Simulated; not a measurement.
**AlGaN$_{2}$: from supercell energies to defect levels (Ga on the Al site)**

Method: DFT PBE, scalar-relativistic, plane waves, PAW. Run with 420 eV cutoff, 2×2×2 k-mesh, shifted by half a step, Gaussian smearing of 0.01 eV, collinear spin in charge +1, -1 alone.

Host crystal, relaxed:

```cif
data_structure
_symmetry_space_group_name_H-M 'P 1'
_symmetry_Int_Tables_number 1
_cell_length_a 3.1683
_cell_length_b 3.1683
_cell_length_c 4.4631
_cell_angle_alpha 90.000
_cell_angle_beta 90.000
_cell_angle_gamma 90.000
_cell_volume 44.80
loop_
_atom_site_label
_atom_site_type_symbol
_atom_site_fract_x
_atom_site_fract_y
_atom_site_fract_z
_atom_site_occupancy
Al1 Al 0.50000 0.50000 0.50000 1
Ga1 Ga 0.00000 0.00000 0.00000 1
N1 N 0.50000 0.00000 0.73827 1
N2 N 0.00000 0.50000 0.26173 1
```

The Ga on the Al site was set at (0.500, 0.500, 0.500) of the host cell, in a supercell of 32 sites (358 Å³), relaxed at fixed cell in each charge q. The host's Kohn–Sham gap is 2.65 eV and its static dielectric constant 9.6 (mean). For each charge: the supercell's free energy over the neutral one with q electrons exchanged at the valence band top, F(q) − F(0) + qE_v; the image-charge term; and the term that aligns the potential far from the defect with the host's.

```csv
q,F(q) − F(0) + qE_v (eV),image charge (eV),alignment (eV)
+1,0.126,0.304,0.162
0,0.000,0.000,0.000
-1,4.009,0.304,-0.275
```

Question: Add the terms and find the levels between neighbouring charges, ε(q/q′) = [A(q′) − A(q)]/(q − q′), with and without the two corrections.

Answer: A(q): 0.592 eV for +1, 0.000 eV for 0, 4.038 eV for -1.
```tsv
level	corrected (eV over E_v)	uncorrected (eV)
(+1/0)	-0.59	-0.13
(0/-1)	4.04	4.01
```

As a check, a point charge in a simple cubic cell of this volume has q²αe²/(2εL) = 0.298 q² eV (e² = 14.40 eV Å, α = 2.837, L = 7.10 Å); the shape of the real cell can change it somewhat. The term grows as q², so it pushes donor levels down and acceptor levels up. The program doubts the alignment for q = +1, -1, so levels beside it are uncertain by about that term.

Question: Which of these charges is lowest with the Fermi level at the valence band top, at mid-gap and at the conduction band bottom?

Answer: The line A(q) + qE_F that lies lowest gives the charge: 0 at E_F = 0.00 eV, 0 at E_F = 1.32 eV, 0 at E_F = 2.65 eV. (+1/0) and (0/-1) fall outside this Kohn–Sham gap, so the change of charge isn't reached within it; the real gap is usually wider and may hold a localised level, while a level that comes from a carrier in the host's bands only marks the band edge and moves with it. In charge +1, -1 the cell has partly filled levels, from a carrier spread over the host's bands, a defect level that the small cell broadens into a band, or a degenerate defect level that the symmetric start can't split, so the levels beside it are doubtful. In charge +1 the extra carrier may sit in the host's bands, sampled away from their edge; a term of -0.59 eV would put the level beside it at that edge (it also undoes corrections that don't apply to a spread carrier) and isn't included above. In charge -1 the extra carrier may sit in the host's bands, sampled away from their edge; a term of -1.39 eV would put the level beside it at that edge (it also undoes corrections that don't apply to a spread carrier) and isn't included above. Charges beyond those computed could lie lower near the band edges.

Question: The neutral defect forms at 1.83 eV with atoms taken from and returned to the elements. What are the formation energies at those three Fermi levels, and what share of sites would hold the defect at 1200 K with E_F at mid-gap, if the host still stood at that temperature?

Answer: E_f = E_f(0) + A(q) + qE_F = 1.83, 1.83, 1.83 eV. In the dilute limit the share is exp(−E_f/k_BT) = exp(−1.830/0.1034) = 2.1×10⁻⁸, leaving out degeneracy and vibrational entropy. Both elements stand at their elemental potentials, a limit that the host or competing compounds often put out of reach. The small cell and the narrow Kohn–Sham gap leave errors of tenths of an eV or more, which change the share by orders of magnitude.

Time and hardware: 7 of the runs behind this needed 1.9 to 65 s of wall time each (median 28 s), on 1 to 4 threads of Arm Neoverse N1 or Arm Neoverse V1 (where recorded). For example: PBE single point, 12 s on 4 threads; PBE relaxation (3 runs), 30 to 65 s each on 4 threads. Launch command of the longest: `dft run input.yaml --threads 4 --pin off --max-ram 6144MiB --backend cpu --events-out ev --progress --plain --runs-dir out`. This isn't a like-for-like benchmark. Some machines were shared with other jobs. The program was a development build.
